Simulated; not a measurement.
## Energy ranking of Be2Cr structures

Level of theory: DFT r2SCAN, scalar-relativistic, plane waves, PAW. Settings: cutoff 500 eV, Γ-centred meshes no coarser than 0.19 Å⁻¹ for metals and 0.3 Å⁻¹ for insulators (2π included), Gaussian smearing.

Temperature and zero-point effects are left out. Only the structures computed here compete, so a lower one can exist. The k mesh leaves about 4 meV/atom of noise in metals. The magnetic state reached may not be the lowest. Magnetic atoms first started from parallel or listed moments, and other orders weren't tried. A dash marks a run without spin. The functional can misorder magnetic and non-magnetic phases.

| # | started from | space group | atoms | V (Å³/atom) | ΔE (meV/atom) | gap on mesh (eV) | net m per atom / largest site m (μB) |
| --- | --- | --- | --- | --- | --- | --- | --- |
| 1 | database cell | P6_3/mmc (No. 194) | 12 | 9.5 | 0 | 0.84 | 0.00 / 2.65 |
| 2 | cubic Laves (C15) type | Fd-3m (No. 227) | 6 | 8.7 | 125 | 0.00 | - |
| 3 | fluorite type | Fm-3m (No. 225) | 3 | 13.1 | 1289 | 0.00 | 1.03 / 2.81 |

The lowest structure: Space group P6_3/mmc (No. 194), hexagonal, a = 4.307 Å, c = 7.081 Å. Be on Wyckoff site a (2 atoms of the primitive cell) is coordinated by 6 Be at 2.17 Å and 6 Cr at 2.53 Å; Be on Wyckoff site h (6 atoms of the primitive cell) has 6 Be at 2.13–2.17 Å and 6 Cr at 2.52–2.55 Å; around Cr lie 12 Be at 2.52–2.55 Å and 4 Cr at 2.63–2.65 Å. Its energy against the elements is -0.265 eV/atom. The zero of energy is the lowest elemental structures computed at the same level; no fitted shifts are applied.

```
Be Cr
1.0
     4.30688    0.00000    0.00000
    -2.15344    3.72987    0.00000
     0.00000    0.00000    7.08069
Be Cr
8 4
Direct
  0.00000 0.00000 0.00002
  0.00000 0.00000 0.50002
  0.83178 0.66357 0.25002
  0.16822 0.83178 0.75002
  0.66357 0.83178 0.75002
  0.33643 0.16822 0.25002
  0.83178 0.16822 0.25002
  0.16822 0.33643 0.75002
  0.33333 0.66667 0.06463
  0.66667 0.33333 0.56463
  0.66667 0.33333 0.93541
  0.33333 0.66667 0.43540
```

The second: Space group Fd-3m (No. 227), cubic, a = 5.928 Å. Be is coordinated by 6 Be at 2.10 Å and 6 Cr at 2.46 Å; around Cr lie 12 Be at 2.46 Å and 4 Cr at 2.57 Å.

Task: At what pressure would number 2, the only denser structure, take over if both were incompressible?

Result: ΔE/ΔV is 125 meV/atom over 9.48 − 8.68 Å³/atom, about 25 GPa. This crude estimate ignores compression.

Timing: 7 of the runs behind this (inputs of 2 to 12 atoms) took 9.6 s to 5.8 min of wall time each (median 31 s), on 1 to 2 threads of Arm Neoverse V1 or Arm Neoverse V2 (where recorded). Launch command of the longest: `dft run input.yaml --threads 1 --pin off --max-ram 2560MiB --backend cpu --events-out ev --progress --plain --runs-dir out`. Some hosts were shared, so the times are rough. The program was a development build.
